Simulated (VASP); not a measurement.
## MnPd: single point with PBE

The system is MnPd.

```xyz
2
Lattice="2.8770 0.0000 0.0000 0.0000 2.8770 0.0000 0.0000 0.0000 3.5850" Properties=species:S:1:pos:R:3 pbc="T T T"
Pd    1.4385    1.4385    1.7925
Mn    0.0000    0.0000    0.0000
```

| Item | Value |
| --- | --- |
| Program | VASP 6.6.1 |
| Task | single point |
| Functional | PBE |
| Potentials or basis | VASP PAW PBE potentials, release 64 (Pd_GW, Mn_GW) |
| Cutoff | 550 eV |
| k mesh | 9 × 9 × 8 |
| Occupations | gaussian, width 0.05 eV |
| Spin | collinear spin, ferromagnetic start |
| Starting moments | [0.0, 4.0] μB |

```json
{
  "Pressure": "2.3 GPa",
  "Band gap on the k mesh": "none (metal or under the smearing width)",
  "Net moment": "4.37 μB per cell",
  "Site moments": "Pd +0.31; Mn +3.92 μB",
  "Valence electrons inside the program's atomic spheres": "Pd 9.54; Mn 5.79"
}
```

Stress tensor (GPa, compression positive):
```
 3.96  0.00  0.00
 0.00  3.96  0.00
 0.00  0.00 -0.90
```

Levels at points of the mesh, in eV from the Fermi level:
Spin up:
```csv
k point,band 7,band 8,band 9,band 10,band 11,band 12,band 13,band 14,band 15,band 16
"(0.00, 0.00, 0.00)",-2.20,-1.45,-0.80,-0.54,-0.54,3.88,10.34,10.34,10.82,16.39
"(0.00, 0.00, 0.50)",-1.99,-1.99,-1.76,-1.71,-1.53,-1.53,15.01,15.41,15.41,15.48
```
Spin down:
```csv
k point,band 4,band 5,band 6,band 7,band 8,band 9
"(0.00, 0.00, 0.00)",-2.28,-2.28,-1.45,0.65,1.53,2.46
"(0.00, 0.00, 0.50)",-2.17,-2.17,-1.48,-1.32,-0.05,1.53
```

Run time: 60 s on 1 thread of AMD EPYC 9R45 96-Core Processor (Zen 5) (shared host), peak memory 0.2 GiB.
